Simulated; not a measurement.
**Ba₆HfO₈: do the settings matter for the field gradients?**

This input was run with an electronic-structure code:

```yaml
crystal:
  lattice:
    - [0.0, 5.441626, 5.441626]
    - [5.441626, 0.0, 5.441626]
    - [5.441626, 5.441626, 0.0]
  atoms:
    - { symbol: Ba, position: [0.5, 0.0, 0.0] }
    - { symbol: Ba, position: [0.5, 0.0, 0.5] }
    - { symbol: Ba, position: [0.0, 0.0, 0.5] }
    - { symbol: Ba, position: [0.5, 0.5, 0.0] }
    - { symbol: Ba, position: [0.0, 0.5, 0.0] }
    - { symbol: Ba, position: [0.0, 0.5, 0.5] }
    - { symbol: Hf, position: [0.0, 0.0, 0.0] }
    - { symbol: O, position: [0.801549, 0.198451, 0.198451] }
    - { symbol: O, position: [0.25, 0.25, 0.25] }
    - { symbol: O, position: [0.198451, 0.801549, 0.198451] }
    - { symbol: O, position: [0.198451, 0.198451, 0.801549] }
    - { symbol: O, position: [0.801549, 0.801549, 0.198451] }
    - { symbol: O, position: [0.801549, 0.198451, 0.801549] }
    - { symbol: O, position: [0.75, 0.75, 0.75] }
    - { symbol: O, position: [0.198451, 0.801549, 0.801549] }
kpoints:
  mp_grid: { grid: [4, 4, 4] }
scf:
  occupations: { method: fermi_dirac, width: 0.02 }
hamiltonian:
  xc: pbe
  pseudopotentials: { kind: paw }
output:
  forces: true
  stress: true
  populations: true
  efg:
    quadrupole_moments_barn: { Ba: 0.236, Hf: 3.365, O: -0.02558 }
    contact_densities: true
basis:
  ecutwfc: "200 eV"
```

```sh
dft run input.yaml --threads 1 --pin off --max-ram 2560MiB --backend cpu --events-out ev --progress --plain --runs-dir out
```

It converged. Of its output the block on the nuclei alone is shown, without the SCF iterations, energies, forces and stress (one atom of each set):

```
--- PAW observables at the nuclei: V_zz in 10²¹ V/m², potentials from the cell's mean, atoms counted from 1 ---
  atom   1  Ba V_zz =   +17.663586   η = 0.6669   by run symmetry: allowed   C_q = +100.7965 MHz
            electrostatic potential = -9625.073912 V   contact ρ = 2065464.393083 e/Å³
  atom   7  Hf V_zz =    +0.000000   η = 0.0000   by run symmetry: forbidden   C_q = +0.0000 MHz
            electrostatic potential = -14162.176845 V   contact ρ = 7528721.134212 e/Å³
  atom   8  O  V_zz =    +1.250610   η = 0.0000   by run symmetry: allowed   C_q = -0.7735 MHz
            electrostatic potential = -618.641292 V   contact ρ = 2161.115627 e/Å³
  atom   9  O  V_zz =    -0.000000   η = 0.0000   by run symmetry: forbidden   C_q = +0.0000 MHz
            electrostatic potential = -618.619412 V   contact ρ = 2161.389770 e/Å³
```

Question: Can these gradients be trusted, and how do they compare with a run on standard settings?

Answer: They agree with the standard run. Against the standard input the change is `basis.ecutwfc`: not typed → 200 eV. A site carries the number of its first atom; V_zz in 10²¹ V/m².

| site | atom | V_zz standard | η standard | V_zz here | η here |
| --- | --- | --- | --- | --- | --- |
| Ba | 1 | 17.88 | 0.67 | 17.66 | 0.67 |
| O8 | 8 | 1.20 | 0.00 | 1.25 | 0.00 |

The largest change of V_zz is on Ba, from 17.88 to 17.66. In per cent, |V_zz| changes by -1 on Ba, +4 on O (all sites that start above 0.5). Sites without a gradient aren't listed. SCF iterations: 10 and 9. New warnings: cutoff below recommended. In the changed run the cutoff of 200 eV lies below the one recommended for these PAW files, yet the gradients stay close to the reference.

On the reference run: Without spin–orbit coupling the gradients at and beside Hf can be off by some per cent, at some sites by more.

Cost: of two timed runs behind this (inputs of 15 atoms), the shorter needed 8 s of wall time and the longer 20 s, on one thread of Intel Xeon Platinum 8488C (Sapphire Rapids). The hosts were shared, and the program was a development build.
